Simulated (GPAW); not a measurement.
# HfS2 (P-3m1) in GPAW: a series of runs

Aim: see how the results for HfS2 move with the level of theory and the settings. Levels: vdW-DF2, LDA+U. Tasks: band structure.

Program: GPAW 26.7.0. These are calculated values, not measurements. Logs are shortened: lines on timing, memory, paths and dates and some standing lists are left out, and cuts for length are marked. The log counts tension as positive stress, the text compression.

**Measured values to compare with.**

“Stress-Tuned Optical Transitions in Layered 1T-MX2 (M=Hf, Zr, Sn; X=S, Se) Crystals”, 2022, pmc:9565717 quotes, for a bulk crystal of HfS2: band gap 1.96 eV (indirect).

How close the calculation comes is told below.

## 1. The structure

It takes space group P-3m1 (No. 164, trigonal). Conventional cell: a = 3.640 Å, b = 3.640 Å, c = 6.056 Å, α = 90.00°, β = 90.00°, γ = 120.00°. Hf (site symmetry -3m) has 6 S at 2.54 Å as nearest neighbours. Around S (site symmetry 3m) lie 3 Hf at 2.54 Å.

The cell is a database's computed one.

## 2. Band structure, vdW-DF2, spin-orbit coupling, no magnetisation

File run.py:

```python
import numpy as np
from ase import Atoms
from ase.dft.bandgap import bandgap
from ase.io import write
from gpaw import GPAW, PW
from gpaw.spinorbit import soc_eigenstates

atoms = Atoms(['Hf', 'S', 'S'],
              cell=[[3.63966418, 0.0, 0.0],
                    [-1.81983209, 3.1520416411, 0.0],
                    [0.0, 0.0, 6.05556247]],
              scaled_positions=[[0.0, 0.0, 0.0],
                                [0.3333333333, 0.6666666667, 0.23604795],
                                [0.6666666667, 0.3333333333, 0.76395205]],
              pbc=True)

calc = GPAW(mode=PW(600),
            xc={'name': 'vdW-DF2', 'backend': 'libvdwxc'},
            kpts={'size': (6, 6, 3), 'gamma': True},
            occupations={'name': 'fermi-dirac', 'width': 0.05},
            nbands=24,
            convergence={'density': 1e-05, 'energy': 1e-05},
            maxiter=150,
            txt='gpaw.txt')
atoms.calc = calc
energy = atoms.get_potential_energy()
forces = atoms.get_forces()
calc.write('gs.gpw')
write('result.traj', atoms)
print(f'Energy: {energy:.6f} eV')
print('Forces (eV/A):')
print(forces.round(4))
print('Fermi level:', round(calc.get_fermi_level(), 4), 'eV')
print(f'Gap: {bandgap(calc)[0]:.4f} eV, direct: {bandgap(calc, direct=True)[0]:.4f} eV')

path = atoms.cell.bandpath('GMKGALHA,LM,KH', npoints=100, eps=1e-4)
bs_calc = calc.fixed_density(kpts=path, symmetry='off', nbands=38,
                             convergence={'bands': 'CBM+6.0', 'eigenstates': 1e-6}, txt='bands.txt')
bs = bs_calc.band_structure()
bs.write('bs.json')
print(f'Gap on the path: {bandgap(bs_calc)[0]:.4f} eV')

soc = soc_eigenstates(bs_calc, theta=54.7, phi=45)
np.savetxt('soc_bands.dat', soc.eigenvalues(), fmt='%.4f')
mesh = soc_eigenstates('gs.gpw', theta=54.7, phi=45)
np.savetxt('soc_mesh.dat', mesh.eigenvalues(), fmt='%.4f')
print('Fermi level with spin-orbit coupling:', round(mesh.fermi_level, 4), 'eV')
```

Potentials or basis: GPAW PAW data sets (gpaw-data 1.2.1), pw.

Started as:

```
$ OMP_NUM_THREADS=1 python run.py
```

gpaw.txt:

```text
__  _  _
 | _ |_)|_||  |
 |__||  | ||/\| - 26.7.0

Input parameters:
  mode=PW(ecut=600.0),
  convergence={'density': 1e-05, 'energy': 1e-05},
  kpts=MonkhorstPack(size=(6, 6, 3), gamma=True),
  maxiter=150,
  nbands=24,
  occupations=Occupations(name='fermi-dirac', width=0.05),
  xc=XC(name='vdW-DF2', backend='libvdwxc')

Diagonalizing LCAO Hamiltonian
Converting LCAO to pw mode

            S

        S

       Hf

Atoms  # Å, Bohr magnetons
|   | symbol |         x |        y |        z |    initial magnetic moments |
|---|--------|-----------|----------|----------|-----------------------------|
| 0 |     Hf |  0.000000 | 0.000000 | 0.000000 | ( 0.0000,  0.0000,  0.0000) |
| 1 |      S | -0.000000 | 2.101361 | 1.429403 | ( 0.0000,  0.0000,  0.0000) |
| 2 |      S |  1.819832 | 1.050681 | 4.626159 | ( 0.0000,  0.0000,  0.0000) |

Unit cell  # Å
| periodic |         x |        y |        z |  lengths |     angles |
|----------|-----------|----------|----------|----------|------------|
|      yes |  3.639664 | 0.000000 | 0.000000 | 3.639664 |  90.000000 |
|      yes | -1.819832 | 3.152042 | 0.000000 | 3.639664 |  90.000000 |
|      yes |  0.000000 | 0.000000 | 6.055562 | 6.055562 | 120.000000 |

Number of symmetries: 12
Symmetry operations  # r_c * U_cc + t_c -> r_c
|    | kind |            matrix            |
|----|------|------------------------------|
|  0 |  σ   |  1, 1, 0,  0,-1, 0,  0, 0, 1 |
|  1 |  S6  |  1, 1, 0, -1, 0, 0,  0, 0,-1 |
|  2 |  E   |  1, 0, 0,  0, 1, 0,  0, 0, 1 |
|  3 |  C2  |  1, 0, 0, -1,-1, 0,  0, 0,-1 |
|  4 |  C2  |  0, 1, 0,  1, 0, 0,  0, 0,-1 |
|  5 |  C3  |  0, 1, 0, -1,-1, 0,  0, 0, 1 |
|  6 |  S6  |  0,-1, 0,  1, 1, 0,  0, 0,-1 |
|  7 |  σ   |  0,-1, 0, -1, 0, 0,  0, 0, 1 |
|  8 |  σ   | -1, 0, 0,  1, 1, 0,  0, 0, 1 |
|  9 |  i   | -1, 0, 0,  0,-1, 0,  0, 0,-1 |
| 10 |  C3  | -1,-1, 0,  1, 0, 0,  0, 0, 1 |
| 11 |  C2  | -1,-1, 0,  0, 1, 0,  0, 0,-1 |

BZ-sampling:
  Number of BZ points: 108
  Number of IBZ points: 17

  Monkhorst-Pack size: [6, 6, 3]
  Monkhorst-Pack shift: [0.08333333333333333, 0.08333333333333333, 0.0]

K-points  # in reciprocal-cell coordinates
|     |                                coordinates |     weight |
|-----|--------------------------------------------|------------|
|   0 | (  0.00000000,   0.00000000,   0.00000000) | 0.00925926 |
|   1 | (  0.00000000,   0.00000000,   0.33333333) | 0.01851852 |
|   2 | (  0.16666667,   0.00000000,  -0.33333333) | 0.05555556 |
|   3 | (  0.16666667,   0.00000000,   0.00000000) | 0.05555556 |
|   4 | (  0.16666667,   0.00000000,   0.33333333) | 0.05555556 |
|   5 | (  0.33333333,  -0.16666667,   0.00000000) | 0.05555556 |
|   6 | (  0.33333333,  -0.16666667,   0.33333333) | 0.11111111 |
|   7 | (  0.33333333,   0.00000000,  -0.33333333) | 0.05555556 |
|   8 | (  0.33333333,   0.00000000,   0.00000000) | 0.05555556 |
|   9 | (  0.33333333,   0.00000000,   0.33333333) | 0.05555556 |
| ... |                                            |            |
|  16 | (  0.50000000,   0.50000000,   0.33333333) | 0.05555556 |

Plane wave coefficients: 2331
Cutoff: 600.0 eV

Spin-components: 1 (collinear spins)
Bands:           24
Projectors:      16
Spin-degeneracy: 2
Datatype:        complex128

Density:
  Valence electrons: 24.0
  Components: 1
  Grid points: [21 21 35]
  Charge: 0.0  # |e|

Potential:
  Grid points: [21 21 35]

species:
  Hf:
    name:    Hafnium
    Z:       72.0
    valence: 12
    core:    60
    charge:  0.0  # [|e|]
    compensation charges:
      type: gauss
      rc: 0.41  # [Å]
      lmax: 2
    cutoffs:
      filter: 2.36  # [Å]
      core: 4.02  # [Å]
    projectors
    | kind |    occ | energy [eV] | rcut [Å] |
    |------|--------|-------------|----------|
    |   5s |  2.000 |     -66.831 |    1.397 |
    |   6s |  2.000 |      -5.097 |    1.397 |
    |   5p |  6.000 |     -35.599 |    1.307 |
    |   6p |  0.000 |      -1.401 |    1.307 |
    |   5d |  2.000 |      -2.699 |    1.334 |
    |    d |        |      24.513 |    1.334 |

    Using partial waves for Hf as LCAO basis

  S:
    name:    Sulfur
    Z:       16.0
    valence: 6
    core:    10
    charge:  0.0  # [|e|]
    compensation charges:
      type: gauss
      rc: 0.24  # [Å]
      lmax: 2
    cutoffs:
      filter: 1.77  # [Å]
      core: 1.66  # [Å]
    projectors
    | kind |    occ | energy [eV] | rcut [Å] |
    |------|--------|-------------|----------|
    |   3s |  2.000 |     -17.254 |    0.974 |
    |   3p |  4.000 |      -7.008 |    0.979 |
    |    s |        |       9.957 |    0.974 |
    |    p |        |      20.203 |    0.979 |
    |    d |        |       0.000 |    0.900 |

    Using partial waves for S as LCAO basis

Reference energy: -431601.355070  # eV

eigensolver:
  PPCG
  Converge bands: occupied
  niter=2

density mixing:
  MSR1-Mixer
  Pratt-step length: 0.05
  Maximum mixing coefficient: 0.75
  Old densities: 10
  SVD Regularization: 0.005
  Good broyden scale: 1.0
  Trust region scale: 1.0
  Backstep threshold: 4.0
  History deletion threshold: 6.0
  Fourier metric: weight=20.0, sigma=0.015

occupation numbers:
  Fermi-Dirac:
    width: 0.0500  # eV

poisson solver:
  ecut: 4800.0  # eV

xc functional:
  name: vdW-DF2 with libvdwxc
  Mode: serial
  Semilocal: GGA_X_RPW86+LDA_C_PW with 2 nearest neighbor stencil
  Local blocksize: 42 x 42 x 70
  PAW datasets: PBE

convergence criteria:
- Maximum integral of absolute [dens]ity change: 1e-05 electrons / valence electron
- Maximum [total energy] change in last 3 cyles: 1e-05 eV / valence electron
- Maximum integral of absolute [eigenst]ate change: 4e-08 eV^2 / valence electron
maximum number of iterations: 150

SCF iterations
|iter     | |      energy | eigst |  dens |
|---------|-|-------------|-------|-------|
|iter:   1| | -235.913834 | -0.03 |       |
|iter:   2| | -235.606279 | -1.86 | -0.94 |
|iter:   3| | -234.717994 | -1.23 | -1.00 |
|iter:   4| | -234.743350 | -2.57 | -1.57 |
|iter:   5| | -234.756562 | -3.27 | -1.84 |
|iter:   6| | -234.755251 | -3.44 | -2.08 |
|iter:   7| | -234.755280 | -5.11 | -3.14 |
|iter:   8| | -234.755287c| -6.06 | -3.59 |
|iter:   9| | -234.755288c| -7.33 | -4.32 |
|iter:  10| | -234.755288c| -7.67c| -5.08c|

Converged in 10 steps
Energy contributions relative to reference atoms: (reference = -431601.355070)

Energy contributions:
  Kinetic:          28.760415
  Coulomb:         -29.688534
  Zero:             -0.486214
  External:          0.000000
  Xc:             -233.340954
  Entropy:          -0.000000
  Spinorbit:         0.000000
  ----------------------------
  Free energy:    -234.755288
  Extrapolated:   -234.755288

dipole moment: (-6.624105, -11.473287, -22.041970)  # |e|*Ang

Fermi level: 5.419
Eigenvalues  # (at kpt = [0.000, 0.000, 0.000])
| band index |      eig [eV] | occ [0-2] |
|------------|---------------|-----------|
|          0 |       -57.251 |     2.000 |
|        ... |               |           |
|          4 |        -8.162 |     2.000 |
|          5 |        -6.575 |     2.000 |
|          6 |         0.349 |     2.000 |
|          7 |         2.047 |     2.000 |
|          8 |         2.047 |     2.000 |
|          9 |         4.706 |     2.000 |
[... 8 lines left out ...]
|         18 |        11.045 |     0.000 |
|         19 |        14.551 |     0.000 |
|        ... |               |           |
|         23 |        18.932 |     0.000 |

Gap: 1.376 eV
Transition (v -> c):
  (s=0, k=3, n=11, [0.17, 0.00, 0.00]) -> (s=0, k=16, n=12, [0.50, 0.50, 0.33])
Direct/indirect transitions are different
Direct gap: 2.039 eV
Transition at: (s=0, k=3, n=11, [0.17, 0.00, 0.00])

Forces  # eV/Ang
|        x |        y |        z |
|----------|----------|----------|
|  0.00000 | -0.00000 |  0.00000 |  # Hf   0
|  0.00000 |  0.00000 |  0.79152 |  # S    1
| -0.00000 |  0.00000 | -0.79152 |  # S    2

# Writing to gs.gpw (mode='')
```

Wall time 89 s (1 thread of Arm Neoverse V2, shared host); peak memory 0.44 GiB.

Results:

* Free energy: -234.7553 eV
* Largest force: 0.792 eV/Å
* Band gap on the k mesh: 1.28 eV, indirect (least direct gap 1.95 eV)
* Band gap along the path: 1.23 eV, indirect (least direct gap 1.95 eV)

Forces on the atoms (eV/Å):
```
Hf   0.000  0.000  0.000
S    0.000  0.000  0.792
S    0.000  0.000 -0.792
```

Levels at the corners of the path, in eV from the valence-band top:
```
point  band 22  band 23  band 24  band 25  band 26  band 27
    Γ    -0.05     0.00     0.00     1.95     1.95     1.99
    M    -1.75    -1.19    -1.19     1.37     1.37     3.77
    K    -1.97    -1.54    -1.54     2.57     2.57     3.52
    Γ    -0.05     0.00     0.00     1.95     1.95     1.99
    A    -0.25    -0.09    -0.09     1.94     1.94     1.96
    L    -1.11    -0.79    -0.79     1.23     1.23     3.78
    H    -1.77    -1.76    -1.76     2.72     2.72     3.27
    A    -0.25    -0.09    -0.09     1.94     1.94     1.96
    L    -1.11    -0.79    -0.79     1.23     1.23     3.78
    M    -1.75    -1.19    -1.19     1.37     1.37     3.77
    K    -1.97    -1.54    -1.54     2.57     2.57     3.52
    H    -1.77    -1.76    -1.76     2.72     2.72     3.27
```

Caveat: spin-orbit coupling was added after a scalar SCF, so levels and gaps hold it while energy, forces, pressure and moments don't; this program's spin-orbit splittings come out too wide for heavy elements; the PAW data sets were made with another functional, which shifts forces and pressure a little.

(Part 1 of 2 ends here.)
